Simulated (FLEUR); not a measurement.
# Sr3SnO (Pm-3m) in FLEUR: notebook

The runs below take Sr3SnO through band structure, equation of state, with PBE.

All numbers are computed with FLEUR MaX-R8.1 (later development tree); they aren't measurements. Logs are shortened: lines on timing, memory, paths and dates and some standing lists are left out, and cuts for length are marked.

### Step 1. The structure

Symmetry: Pm-3m, No. 221, cubic system. Conventional cell: a = 5.120 Å, b = 5.120 Å, c = 5.120 Å, α = 90.00°, β = 90.00°, γ = 90.00°. Sn (site symmetry m-3m) has 12 Sr at 3.62 Å as nearest neighbours. Around Sr (site symmetry 4/mmm) lie 2 O at 2.56 Å. Around O (site symmetry m-3m) lie 6 Sr at 2.56 Å.

### Step 2. Band structure, PBE

inp.xml

```xml
<?xml version="1.0" encoding="UTF-8" standalone="no"?>
<fleurInput fleurInputVersion="0.39">
   <comment>
      Sr3SnO                                                                                              
   </comment>
   <calculationSetup>
      <cutoffs Kmax="4.5" Gmax="22.5" GmaxXC="22.5" numbands="0"/>
      <scfLoop itmax="60" minDistance="0.00001" maxIterBroyd="15" imix="Anderson" alpha="0.05" precondParam="0.0" spinf="2.0" sdNocoIR="T"/>
      <coreElectrons ctail="T" frcor="F" kcrel="0" coretail_lmax="0"/>
      <xcFunctional name="pbe" relativisticCorrections="F"/>
      <magnetism jspins="1"/>
      <soc l_soc="F" theta="0.0" phi="0.0" spav="F"/>
      <expertModes spex="0" secvar="F"/>
      <geometryOptimization l_f="F" forcealpha="1.0" forcemix="BFGS" epsdisp="0.00001" epsforce="0.00001"/>
      <ldaU l_linMix="F" mixParam="0.05" spinf="1.0"/>
   </calculationSetup>
   <cell>
      <bzIntegration valenceElectrons="58.0" mode="hist" fermiSmearingEnergy="0.00183747">
         <kPointListSelection listName="default-1"/>
         <!-- k-points included here -->
         <xi:include xmlns:xi="http://www.w3.org/2001/XInclude" href="kpts.xml"> </xi:include>
      </bzIntegration>
      <!-- symmetry operations included here -->
      <xi:include xmlns:xi="http://www.w3.org/2001/XInclude" href="sym.xml"> </xi:include>
      <bulkLattice scale="1.0">
[... 51 lines left out ...]
      </species>
   </atomSpecies>
   <atomGroups>
      <atomGroup species="Tin (Sn)">
         <relPos label="                   1">.0000000000 .0000000000 .0000000000</relPos>
         <force calculate="T" relaxXYZ="TTT"/>
      </atomGroup>
      <atomGroup species="Strontium (Sr)">
         <relPos label="                   2">1.000/2.000 1.000/2.000 .0000000000</relPos>
         <relPos label="                   3">1.000/2.000 .0000000000 1.000/2.000</relPos>
         <relPos label="                   4">.0000000000 1.000/2.000 1.000/2.000</relPos>
         <force calculate="T" relaxXYZ="TTT"/>
      </atomGroup>
      <atomGroup species="Oxygen (O)">
         <relPos label="                   5">1.000/2.000 1.000/2.000 1.000/2.000</relPos>
         <force calculate="T" relaxXYZ="TTT"/>
      </atomGroup>
   </atomGroups>
   <output dos="F" band="F" slice="F">
      <checks vchk="F" cdinf="F"/>
      <bandDOS minEnergy="-.5*Htr" maxEnergy="0.5*Htr" sigma="0.015" storeEVData="T"/>
      <vacuumDOS vacdos="F" integ="F" star="F" nstars="0" locx1="0.0" locy1="0.0" locx2="0.0" locy2="0.0" nstm="0" tworkf="0.0"/>
      <unfoldingBand unfoldBand="F" supercellX="1" supercellY="1" supercellZ="1"/>
      <plotting iplot="0" polar="F">
         <plot TwoD="T" vec1="  1.0  0.0  0.0" vec2="  0.0  1.0  0.0" vec3="  0.0  0.0  1.0" zero="  0.0  0.0  0.0" file="plot"/>
      </plotting>
      <chargeDensitySlicing numkpt="0" minEigenval="0.0" maxEigenval="0.0" nnne="0" pallst="F"/>
      <specialOutput eonly="F"/>
      <moessbauerParams electricFieldGradient="T" isomerShift="T" coreHyperfine="T" valenceHyperfine="T"/>
      <magneticCircularDichroism mcd="F" energyLo="-10.0" energyUp="0.0"/>
   </output>
  <!-- We include the file relax.xml here to enable relaxations (see documentation) -->
  <xi:include xmlns:xi="http://www.w3.org/2001/XInclude" href="relax.xml"> <xi:fallback/> </xi:include>
</fleurInput>
```

crystal.txt

```
Sr3SnO
&input cartesian=F /
5.1200000000  0.0000000000  0.0000000000
0.0000000000  5.1200000000  0.0000000000
0.0000000000  0.0000000000  5.1200000000
1.8897261246
1.0 1.0 1.0

5
50 0.0000000000  0.0000000000  0.0000000000
38 0.5000000000  0.5000000000  0.0000000000
38 0.5000000000  0.0000000000  0.5000000000
38 0.0000000000  0.5000000000  0.5000000000
8 0.5000000000  0.5000000000  0.5000000000

&kpt div1=5 div2=5 div3=5 gamma=T /
```

inp.xml (bands)

```
<?xml version="1.0" encoding="UTF-8" standalone="no"?>
<fleurInput fleurInputVersion="0.39">
   <comment>
      Sr3SnO                                                                                              
   </comment>
   <calculationSetup>
      <cutoffs Kmax="4.5" Gmax="22.5" GmaxXC="22.5" numbands="0"/>
      <scfLoop itmax="60" minDistance="0.00001" maxIterBroyd="15" imix="Anderson" alpha="0.05" precondParam="0.0" spinf="2.0" sdNocoIR="T"/>
      <coreElectrons ctail="T" frcor="F" kcrel="0" coretail_lmax="0"/>
      <xcFunctional name="pbe" relativisticCorrections="F"/>
      <magnetism jspins="1"/>
      <soc l_soc="F" theta="0.0" phi="0.0" spav="F"/>
      <expertModes spex="0" secvar="F"/>
      <geometryOptimization l_f="F" forcealpha="1.0" forcemix="BFGS" epsdisp="0.00001" epsforce="0.00001"/>
      <ldaU l_linMix="F" mixParam="0.05" spinf="1.0"/>
   </calculationSetup>
   <cell>
      <bzIntegration valenceElectrons="58.0" mode="hist" fermiSmearingEnergy="0.00183747">
         <kPointListSelection listName="path-1"/>
         <!-- k-points included here -->
         <xi:include xmlns:xi="http://www.w3.org/2001/XInclude" href="kpts.xml"> </xi:include>
      </bzIntegration>
      <!-- symmetry operations included here -->
[... 52 lines left out ...]
         <lo type="SCLO" l="2" n="3" eDeriv="2"/>
      </species>
   </atomSpecies>
   <atomGroups>
      <atomGroup species="Tin (Sn)">
         <relPos label="                   1">.0000000000 .0000000000 .0000000000</relPos>
         <force calculate="T" relaxXYZ="TTT"/>
      </atomGroup>
      <atomGroup species="Strontium (Sr)">
         <relPos label="                   2">1.000/2.000 1.000/2.000 .0000000000</relPos>
         <relPos label="                   3">1.000/2.000 .0000000000 1.000/2.000</relPos>
         <relPos label="                   4">.0000000000 1.000/2.000 1.000/2.000</relPos>
         <force calculate="T" relaxXYZ="TTT"/>
      </atomGroup>
      <atomGroup species="Oxygen (O)">
         <relPos label="                   5">1.000/2.000 1.000/2.000 1.000/2.000</relPos>
         <force calculate="T" relaxXYZ="TTT"/>
      </atomGroup>
   </atomGroups>
   <output dos="F" band="T" slice="F">
      <checks vchk="F" cdinf="F"/>
      <bandDOS minEnergy="-.5*Htr" maxEnergy="0.5*Htr" sigma="0.015" storeEVData="T"/>
      <vacuumDOS vacdos="F" integ="F" star="F" nstars="0" locx1="0.0" locy1="0.0" locx2="0.0" locy2="0.0" nstm="0" tworkf="0.0"/>
      <unfoldingBand unfoldBand="F" supercellX="1" supercellY="1" supercellZ="1"/>
      <plotting iplot="0" polar="F">
         <plot TwoD="T" vec1="  1.0  0.0  0.0" vec2="  0.0  1.0  0.0" vec3="  0.0  0.0  1.0" zero="  0.0  0.0  0.0" file="plot"/>
      </plotting>
      <chargeDensitySlicing numkpt="0" minEigenval="0.0" maxEigenval="0.0" nnne="0" pallst="F"/>
      <specialOutput eonly="F"/>
      <moessbauerParams electricFieldGradient="T" isomerShift="T" coreHyperfine="T" valenceHyperfine="T"/>
      <magneticCircularDichroism mcd="F" energyLo="-10.0" energyUp="0.0"/>
   </output>
  <!-- We include the file relax.xml here to enable relaxations (see documentation) -->
  <xi:include xmlns:xi="http://www.w3.org/2001/XInclude" href="relax.xml"> <xi:fallback/> </xi:include>
</fleurInput>
```

Potentials or basis: all-electron, FLAPW.

Run with:

```bash
$ inpgen -f crystal.txt -profile moderate
$ # inp.xml edited to the form shown
$ fleur_MPI
$ fleur_MPI   # second run, on inp.xml (bands)
```

Standard output:

```text
Welcome to FLEUR        (www.flapw.de)
      MaX-Release 8.1          (www.max-centre.eu)

 ========== k-point set info ==========
 Selected k-point list: default-1
 k-point list type: mesh
 5 x 5 x 5
 Number of k points: 10

 ------------Calculation Setup---------------------------
 Number of MPI-tasks      :            1
 Number of PE/node        :            1
 Number of OMP-threads    :            1
 Most efficient MPI parallelization for:
           1           2           5          10
 Additional eigenvalue parallelization possible
 Number of basis functions:         1575
 Approximate size of matrices (H+S) per k-point:         0.037 GB
 --------------------------------------------------------
 Iteration:     1   Distance:      11.58931230 me/bohr^3
 Iteration:     2   Distance:       9.63537884 me/bohr^3
 Iteration:     3   Distance:       3.61281741 me/bohr^3
 Iteration:     4   Distance:       5.62997386 me/bohr^3
 Iteration:     5   Distance:       0.63671561 me/bohr^3
 Iteration:     6   Distance:       0.47283044 me/bohr^3
 Iteration:     7   Distance:       0.45695703 me/bohr^3
 Iteration:     8   Distance:       0.12924308 me/bohr^3
 Iteration:     9   Distance:       0.15245323 me/bohr^3
 Iteration:    10   Distance:       0.02490677 me/bohr^3
 Iteration:    11   Distance:       0.04345206 me/bohr^3
 Iteration:    12   Distance:       0.00675278 me/bohr^3
 Iteration:    13   Distance:       0.00470896 me/bohr^3
 Iteration:    14   Distance:       0.00132220 me/bohr^3
 Iteration:    15   Distance:       0.00010733 me/bohr^3
 Iteration:    16   Distance:       0.00009594 me/bohr^3
 Iteration:    17   Distance:       0.00005584 me/bohr^3
 Iteration:    18   Distance:       0.00001937 me/bohr^3
 Iteration:    19   Distance:       0.00000452 me/bohr^3

 ********************************************************************
 Run finished successfully
 Stop message:
   all done
 ********************************************************************
```

Run time: 6.8 min. Hardware: 1 thread of Arm Neoverse V1, shared host; peak memory 0.18 GiB.

What came out:

* Free energy: -429779.5131 eV
* Band gap along the path: none (metal or under the smearing width)
* Valence electrons inside the program's atomic spheres: Sn 20.35; Sr 7.83; O 6.13 (radii Sn 2.66, Sr 2.47, O 2.01 bohr)

Levels at the corners of the path, in eV from the Fermi level:
```tsv
point	band 27	band 28	band 29	band 30	band 31	band 32
Γ	-0.19	-0.19	0.06	0.06	0.06	0.58
X	-2.93	-0.87	-0.87	1.09	1.10	2.24
M	-2.02	-2.02	-1.17	1.60	2.23	2.23
Γ	-0.19	-0.19	0.06	0.06	0.06	0.58
R	-1.09	-1.09	-1.09	0.85	0.85	0.85
X	-2.93	-0.87	-0.87	1.09	1.10	2.24
M	-2.02	-2.02	-1.17	1.60	2.23	2.23
R	-1.09	-1.09	-1.09	0.85	0.85	0.85
```

Core levels (eV from the Fermi level):
```
atom                                                                                                                             levels
1 Sn  1s1/2 -28990.4, 2s1/2 -4370.8, 2p1/2 -4082.3, 2p3/2 -3851.6, 3s1/2 -839.3, 3p1/2 -722.1, 3p3/2 -679.9, 3d3/2 -472.9, 3d5/2 -464.2
2 Sr  1s1/2 -15925.9, 2s1/2 -2151.6, 2p1/2 -1957.6, 2p3/2 -1889.1, 3s1/2 -328.4, 3p1/2 -258.0, 3p3/2 -247.5, 3d3/2 -123.8, 3d5/2 -122.0
3 Sr  1s1/2 -15925.9, 2s1/2 -2151.6, 2p1/2 -1957.6, 2p3/2 -1889.1, 3s1/2 -328.4, 3p1/2 -258.0, 3p3/2 -247.5, 3d3/2 -123.8, 3d5/2 -122.0
4 Sr  1s1/2 -15925.9, 2s1/2 -2151.6, 2p1/2 -1957.6, 2p3/2 -1889.1, 3s1/2 -328.4, 3p1/2 -258.0, 3p3/2 -247.5, 3d3/2 -123.8, 3d5/2 -122.0
 5 O                                                                                                                       1s1/2 -506.4
```

Caveat: spin-orbit coupling is left out, which moves the levels of the heavy elements.

### Step 3. Equation of state, PBE, 25.23 Å³/atom (volume scaled by 0.94)

Changes to inp.xml since step 2:

```diff
@@ -24,3 +24,3 @@
       <xi:include xmlns:xi="http://www.w3.org/2001/XInclude" href="sym.xml"> </xi:include>
-      <bulkLattice scale="1.0">
+      <bulkLattice scale="0.9795861087">
          <bravaisMatrix>
@@ -50,3 +50,3 @@
       <species name="Strontium (Sr)" element="Sr" atomicNumber="38">
-         <mtSphere radius="2.47" gridPoints="817" logIncrement="0.015"/>
+         <mtSphere radius="2.4" gridPoints="817" logIncrement="0.015"/>
          <atomicCutoffs lmax="9" lnonsphr="7"/>
@@ -64,3 +64,3 @@
       <species name="Oxygen (O)" element="O" atomicNumber="8">
-         <mtSphere radius="2.01" gridPoints="665" logIncrement="0.016"/>
+         <mtSphere radius="1.95" gridPoints="665" logIncrement="0.016"/>
          <atomicCutoffs lmax="8" lnonsphr="6"/>
```

Potentials or basis: all-electron, FLAPW.

Run with:

```bash
$ inpgen -f crystal.txt -profile moderate
$ # inp.xml edited to the form shown
$ fleur_MPI
```

Standard output:

```text
Welcome to FLEUR        (www.flapw.de)
      MaX-Release 8.1          (www.max-centre.eu)

 ========== k-point set info ==========
 Selected k-point list: default-1
 k-point list type: mesh
 5 x 5 x 5
 Number of k points: 10

 ------------Calculation Setup---------------------------
 Number of MPI-tasks      :            1
 Number of PE/node        :            1
 Number of OMP-threads    :            1
 Most efficient MPI parallelization for:
           1           2           5          10
 Additional eigenvalue parallelization possible
 Number of basis functions:         1532
 Approximate size of matrices (H+S) per k-point:         0.035 GB
 --------------------------------------------------------
 Iteration:     1   Distance:      11.95741190 me/bohr^3
 Iteration:     2   Distance:       9.97826516 me/bohr^3
 Iteration:     3   Distance:       3.68208550 me/bohr^3
 Iteration:     4   Distance:       5.55968053 me/bohr^3
 Iteration:     5   Distance:       0.63600616 me/bohr^3
 Iteration:     6   Distance:       0.43878983 me/bohr^3
 Iteration:     7   Distance:       0.38181542 me/bohr^3
 Iteration:     8   Distance:       0.13888442 me/bohr^3
 Iteration:     9   Distance:       0.13914702 me/bohr^3
 Iteration:    10   Distance:       0.02082587 me/bohr^3
 Iteration:    11   Distance:       0.03250253 me/bohr^3
 Iteration:    12   Distance:       0.00471993 me/bohr^3
 Iteration:    13   Distance:       0.00111051 me/bohr^3
 Iteration:    14   Distance:       0.00164926 me/bohr^3
 Iteration:    15   Distance:       0.00008649 me/bohr^3
 Iteration:    16   Distance:       0.00008101 me/bohr^3
 Iteration:    17   Distance:       0.00003359 me/bohr^3
 Iteration:    18   Distance:       0.00001584 me/bohr^3
 Iteration:    19   Distance:       0.00000650 me/bohr^3

 ********************************************************************
 Run finished successfully
 Stop message:
   all done
 ********************************************************************
```

Wall time 4.7 min (1 thread of Arm Neoverse V1, shared host); peak memory 0.18 GiB.

Results:

```
Free energy                                           : -429779.3555 eV
Band gap on the k mesh                                : none (metal or under the smearing width)
Valence electrons inside the program's atomic spheres : Sn 20.40; Sr 7.73; O 6.05 (radii Sn 2.66, Sr 2.4, O 1.95 bohr)
```

### Step 4. Equation of state, PBE, 25.77 Å³/atom (volume scaled by 0.96)

Changes to inp.xml since step 3:

```diff
@@ -24,3 +24,3 @@
       <xi:include xmlns:xi="http://www.w3.org/2001/XInclude" href="sym.xml"> </xi:include>
-      <bulkLattice scale="0.9795861087">
+      <bulkLattice scale="0.9864848297">
          <bravaisMatrix>
```

Run with:

```bash
$ inpgen -f crystal.txt -profile moderate
$ # inp.xml edited to the form shown
$ fleur_MPI
```

Wall time 4.7 min (1 thread of Arm Neoverse V1, shared host); peak memory 0.18 GiB.

The run converged. Its results:

| Quantity | Value |
| --- | --- |
| Free energy | -429779.4279 eV |
| Band gap on the k mesh | none (metal or under the smearing width) |
| Valence electrons inside the program's atomic spheres | Sn 20.38; Sr 7.72; O 6.03 (radii Sn 2.66, Sr 2.4, O 1.95 bohr) |

### Step 5. Equation of state, PBE, 26.84 Å³/atom

Changes to inp.xml since step 4:

```diff
@@ -24,3 +24,3 @@
       <xi:include xmlns:xi="http://www.w3.org/2001/XInclude" href="sym.xml"> </xi:include>
-      <bulkLattice scale="0.9864848297">
+      <bulkLattice scale="1.0000000000">
          <bravaisMatrix>
```

Run with:

```bash
$ inpgen -f crystal.txt -profile moderate
$ # inp.xml edited to the form shown
$ fleur_MPI
```

Wall time 5.3 min (1 thread of Arm Neoverse V1, shared host); peak memory 0.18 GiB.

The run converged. Its results:

```yaml
Free_energy: -429779.5125 eV
Band_gap_on_the_k_mesh: none (metal or under the smearing width)
Valence_electrons_inside_the_program's_atomic_spheres: Sn 20.35; Sr 7.71; O 6.01 (radii Sn 2.66, Sr 2.4, O 1.95 bohr)
```

### Step 6. Equation of state, PBE, 27.92 Å³/atom (volume scaled by 1.04)

Changes to inp.xml since step 5:

```diff
@@ -24,3 +24,3 @@
       <xi:include xmlns:xi="http://www.w3.org/2001/XInclude" href="sym.xml"> </xi:include>
-      <bulkLattice scale="1.0000000000">
+      <bulkLattice scale="1.0131594038">
          <bravaisMatrix>
```

Potentials or basis: all-electron, FLAPW.

Run with:

```bash
$ inpgen -f crystal.txt -profile moderate
$ # inp.xml edited to the form shown
$ fleur_MPI
```

Wall time 5.9 min (1 thread of Arm Neoverse V1, shared host); peak memory 0.2 GiB.

It converged, with:

| Property | Result |
| --- | --- |
| Free energy | -429779.5296 eV |
| Band gap on the k mesh | none (metal or under the smearing width) |
| Valence electrons inside the program's atomic spheres | Sn 20.32; Sr 7.69; O 5.98 (radii Sn 2.66, Sr 2.4, O 1.95 bohr) |

### Step 7. Equation of state, PBE, 28.45 Å³/atom (volume scaled by 1.06)

Changes to inp.xml since step 6:

```diff
@@ -24,3 +24,3 @@
       <xi:include xmlns:xi="http://www.w3.org/2001/XInclude" href="sym.xml"> </xi:include>
-      <bulkLattice scale="1.0131594038">
+      <bulkLattice scale="1.0196128224">
          <bravaisMatrix>
```

Run with:

```bash
$ inpgen -f crystal.txt -profile moderate
$ # inp.xml edited to the form shown
$ fleur_MPI
```

It took 6.1 min on 1 thread of Arm Neoverse V1, shared host; peak memory 0.2 GiB.

It converged, with:

- Free energy: -429779.5168 eV
- Band gap on the k mesh: none (metal or under the smearing width)
- Valence electrons inside the program's atomic spheres: Sn 20.30; Sr 7.68; O 5.97 (radii Sn 2.66, Sr 2.4, O 1.95 bohr)

### Step 8. Equation of state, PBE

No new run: the results of the series are fitted here.

Results:

```
Equilibrium volume                      : 27.68 Å³/atom
Bulk modulus                            : 44 GPa
Pressure derivative of the bulk modulus : 4.3 (rough: it moves with the points fitted)
```

Energy against volume, from the lowest point:
```
volume (Å³/atom)  energy (meV/atom)
          25.233              34.82
          25.770              20.33
          26.844               3.41
          27.917               0.00
          28.454               2.56
```

PBE usually gives volumes a little too large and moduli too small. Zero-point motion and thermal expansion aren't in these numbers.
